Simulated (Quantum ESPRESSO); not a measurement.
Crystal: BW.

```
CELL_PARAMETERS angstrom
1.58091 -4.24112 0.00000
1.58091 4.24112 0.00000
0.00000 0.00000 3.09513
ATOMIC_POSITIONS crystal
W 0.14461 0.85539 0.25000
W 0.85539 0.14461 0.75000
B 0.43898 0.56102 0.25000
B 0.56102 0.43898 0.75000
```

The cell comes from a database or a generator and needn't be the stable form of this composition.

Base run:

| Property | Result |
| --- | --- |
| Program | Quantum ESPRESSO 7.5 |
| Functional | PBEsol |
| Potentials or basis | GBRV 1.5 PBEsol |
| Cutoff | 762 eV |
| Density cutoff | 6095 eV |
| k mesh | 9 × 9 × 9 |
| Occupations | fermi-dirac, width 0.05 eV |
| Spin | no spin polarisation |
| Hubbard terms | W d U = 2 eV |

Its results: band gap on the k mesh none (metal or under the smearing width); pressure -8.4 GPa; largest force 0.138 eV/Å.

The run is repeated on the same cell with these changes: hubbard terms from W d U = 2 eV to W d U = 1 eV. What comes out?

Band gap on the k mesh none (metal or under the smearing width); pressure -5.9 GPa; largest force 0.089 eV/Å.

Caveats: U without spin polarisation on a metal has little footing; the U is typed as a test and isn't derived for this compound.

Timing: of two timed runs behind this (PBEsol+U single point; inputs of 4 atoms), the shorter took 81 s of wall time and the longer 84 s, on 2 MPI ranks of Arm Neoverse V2. Launch command of the longer: `OMP_NUM_THREADS=1 mpirun -n 2 pw.x -nk 2 -in pw.in > pw.out`. The hosts were shared with other jobs.
